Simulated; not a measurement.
Zn2SeS (R3m) from a database of computed structures (r2SCAN geometry), in the program:

```yaml
crystal:
  lattice:
    - [1.95392, 1.12810, 6.38727]
    - [-1.95392, 1.12810, 6.38727]
    - [0.00000, -2.25619, 6.38727]
  atoms:
    - { symbol: Zn, position: [0.00377, 0.00377, 0.00377] }
    - { symbol: Zn, position: [0.49639, 0.49639, 0.49639] }
    - { symbol: Se, position: [0.62444, 0.62444, 0.62444] }
    - { symbol: S, position: [0.12539, 0.12539, 0.12539] }
```

G0W0@PBE with 317 empty bands, a screening cutoff of 140 eV and a 4×4×4 mesh (PAW, contour deformation) gives 2.595 eV over the mesh points, from a PBE gap of 1.476 eV; it sums over 340 bands with 325 plane waves in the screening and a wave cutoff of 420 eV. G0W0 here is at a finite number of bands, screening cutoff and k mesh, not at the basis limit. Spin-unpolarised throughout; all numbers are computed.

Question: Estimate the gap with empty bands 137, screening cutoff 80 eV.

Answer: 2.639 eV (+0.044 eV), from a Kohn-Sham gap of 1.476 eV.

Question: Estimate the gap with starting point HSE06.

Answer: 3.153 eV (+0.558 eV), from a Kohn-Sham gap of 2.631 eV.

The runs are scalar-relativistic, without spin-orbit coupling.

With a shallow d shell on the cation, G0W0 converges slowly in bands and cutoff, so these values are in doubt.

Run times: 3 timed runs behind this (inputs of 4 atoms) took 1.8 to 12 min of wall time each, on 2 threads of Arm Neoverse V2. Launch command: `dft run input.yaml --threads 2 --pin off --max-ram 3686MiB --backend cpu --events-out ev --progress --plain --runs-dir out`. The hosts were shared with other jobs. The program was a development build.
